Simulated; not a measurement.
**Hf$_{2}$Au: frozen-core PAW against all-electron methods**

```yaml
crystal:
  lattice:
    - [-1.61208, 1.61208, 5.82026]
    - [1.61208, -1.61208, 5.82026]
    - [1.61208, 1.61208, -5.82026]
  atoms:
    - { symbol: Hf, position: [0.66190, 0.66190, 0.00000] }
    - { symbol: Hf, position: [0.33810, 0.33810, 0.00000] }
    - { symbol: Au, position: [0.00000, 0.00000, 0.00000] }
```

Atoms are numbered in the order listed.

The cell is the one relaxed in the Materials Project (mp-30383), not relaxed further here; entries there can be hypothetical.

Spin polarisation is left out, and whether a magnetic state lies lower isn't shown here.

Spin–orbit coupling is left out, though it moves levels of the heavy atoms by tenths of an eV or more.

All numbers are computed: DFT, LDA, PAW with the program's default frozen-core files, scalar-relativistic; DFT, LDA, all-electron LAPW, scalar-relativistic.

For PAW: a Γ-centred 16×16×16 k mesh, Fermi–Dirac smearing of 0.05 eV, cutoff 420 eV, no spin polarisation; the PAW files were made with PBE, and the program remakes their frozen cores for this functional. LAPW targets a basis error of 1 meV/atom. The runs share mesh, smearing and spin set-up. Plane-wave (PAW) pressures include the program's estimate of the Pulay term.

Stress and pressure are positive in compression.

Levels count from the Fermi level.

```
                      quantity     PAW    LAPW
                pressure (GPa)   -6.45   -6.43
               stress xx (GPa)   -6.30   -6.28
               stress zz (GPa)   -6.75   -6.73
        force on Hf1, z (eV/Å)   0.022   0.020
highest filled level at N (eV)  -0.903  -0.903
  lowest empty level at N (eV)   0.104   0.104
highest filled level at Γ (eV)  -1.386  -1.387
  lowest empty level at Γ (eV)   0.901   0.901
highest filled level at X (eV)  -0.678  -0.678
  lowest empty level at X (eV)   1.211   1.211
```

PAW's pressure differs from the LAPW value by -0.03 GPa.

Time and hardware: of two timed runs behind this (inputs of 3 atoms), the shorter took 57 s of wall time and the longer 4.2 min, on one thread of Intel Xeon 6975P-C (Granite Rapids). Launch command: `dft run input.yaml --threads 1 --pin off --max-ram 4096MiB --backend cpu --events-out ev --progress --plain --runs-dir out`. The hosts were shared, and the program was a development build.
